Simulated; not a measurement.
# One structure, 3 elements: ZnS, CdS, HgS

Plane-wave DFT with scalar-relativistic PAW potentials, cutoff 420 eV, Γ-centred meshes chosen by cell and gap, Gaussian smearing with energies taken to zero width. Every cell was relaxed (cell and atoms) in a run of its own, within the symmetry of its start. Functional: PBE.

All members share space group P6_3mc and the same sites; only the element on one set of sites changes (Zn, Cd, Hg). Members needn't be the stable form of their composition. Energies over the elements, where given, are against the elements' standard states in the same functional (H₂, N₂, O₂ and halogens uncorrected, Hg as a solid). The first member:

Space group P6_3mc (No. 186). a = 3.844 Å, b = 3.844 Å, c = 6.305 Å, α = 90.00°, β = 90.00°, γ = 120.00°
| atom | site | symmetry | x | y | z |
| --- | --- | --- | --- | --- | --- |
| Zn | 2b | 3m. | 0.3333 | 0.6667 | 0.0003 |
| S | 2b | 3m. | 0.3333 | 0.6667 | 0.3747 |

```tsv
compound	V (Å³/atom)	a (Å)	c (Å)	gap on mesh (eV)	energy over elements (eV/atom)
ZnS	20.17	3.844	6.305	2.08	-0.819
HgS	26.91	4.239	6.918	0.00	-0.152
```

Task: Predict the member with Cd.

Result: V (Å³/atom) 26.05, a (Å) 4.197, c (Å) 6.831, gap on mesh (eV) 1.11, energy over elements (eV/atom) -0.659. Interpolating linearly in period between Zn and Hg would give 23.54 Å³/atom (9.7 % too small), with -0.486 eV/atom over the elements. Over the whole series the volume grows at each step down the group; a gap opens only for Zn, Cd (gaps under about 0.1 eV aren't resolved; a zero can be real, or an error of the semilocal functional, which closes small gaps); binding against the elements weakens.

Spin-orbit coupling is left out, which matters for the bands of heavy elements.

Run times: 7 timed runs behind this took 4 s to 1.9 min of wall time each (median 12 s), on 1 to 10 threads of various Arm Neoverse and Intel Xeon processors (where recorded). Launch command of the longest: `dft run input.yaml --threads 1 --pin off --max-ram 2560MiB --backend cpu --events-out ev --progress --plain --runs-dir out`. Some hosts were shared with other jobs. The program was a development build.
